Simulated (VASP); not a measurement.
The system is HfS2.

```
Hf S
1.0
     3.59047    0.00000    0.00000
    -1.79524    3.10944    0.00000
     0.00000    0.00000    5.97372
Hf S
1 2
Direct
  0.00000 0.00000 0.00000
  0.33333 0.66667 0.23605
  0.66667 0.33333 0.76395
```

The cell is a database's computed one.

The cell isn't the ideal one: volume scaled by 0.96.

* Program: VASP 6.6.1
* Task: relaxation of cell and atoms
* Functional: LDA
* Potentials or basis: VASP PAW LDA potentials, release 64 (Hf_pv, S)
* Cutoff: 600 eV
* k mesh: 8 × 8 × 5
* Occupations: fermi-dirac, width 0.05 eV
* Spin: no spin polarisation

At the start: pressure -0.3 GPa; volume 22.23 Å³/atom.

Task: Where does the relaxation end?

Result: Over 29 steps the energy falls by 9.9 meV/atom and the volume is 20.67 Å³/atom (-7.0 %); space group P-3m1 (No. 164, to 0.05 Å).

Step by step:
```
step  energy change (eV)  largest force (eV/Å)  pressure (GPa)  volume (Å³)
   1              0.0000                0.2605           -0.33        66.69
   2             -0.0015                0.2318           -0.44        66.66
   3             -0.0040                0.1805           -0.63        66.59
   4             -0.0068                0.1182           -0.82        66.45
   5             -0.0095                0.0606           -0.93        66.22
   6             -0.0119                0.0223           -0.89        65.89
   7             -0.0141                0.0105           -0.67        65.46
   8             -0.0158                0.0228           -0.31        64.96
   9             -0.0171                0.0474            0.12        64.41
  10             -0.0184                0.0601            0.41        63.90
  11             -0.0207                0.0425            0.43        63.49
  12             -0.0239                0.0041            0.14        63.20
  13             -0.0270                0.0446           -0.23        62.96
  14             -0.0292                0.0248           -0.28        62.61
  15             -0.0289                0.0597            0.16        62.08
  16             -0.0290                0.0495            0.10        62.09
  17             -0.0291                0.0311            0.01        62.11
  18             -0.0293                0.0087           -0.09        62.13
  19             -0.0294                0.0119           -0.17        62.14
  20             -0.0295                0.0251           -0.20        62.12
  21             -0.0295                0.0285           -0.15        62.08
  22             -0.0295                0.0228           -0.05        62.03
  23             -0.0295                0.0094            0.09        61.97
  24             -0.0295                0.0095            0.09        61.98
  25             -0.0295                0.0096            0.08        61.98
  26             -0.0295                0.0097            0.08        61.99
  27             -0.0295                0.0097            0.07        61.99
  28             -0.0296                0.0097            0.06        62.00
  29             -0.0296                0.0095            0.05        62.01
```

Final structure:
```xyz
3
Lattice="3.5536 0.0000 0.0000 -1.7768 3.0775 0.0000 0.0000 0.0000 5.6704" Properties=species:S:1:pos:R:3 pbc="T T T"
Hf    0.0000    0.0000    0.0000
S     0.0000    2.0517    1.4446
S     1.7768    1.0258    4.2258
```

Cost: the LDA cell relaxation behind this (3 atoms in its input) took 23 min (wall time) on one MPI rank of Intel Xeon Platinum 8488C (Sapphire Rapids). The host was shared, so the time is rough.
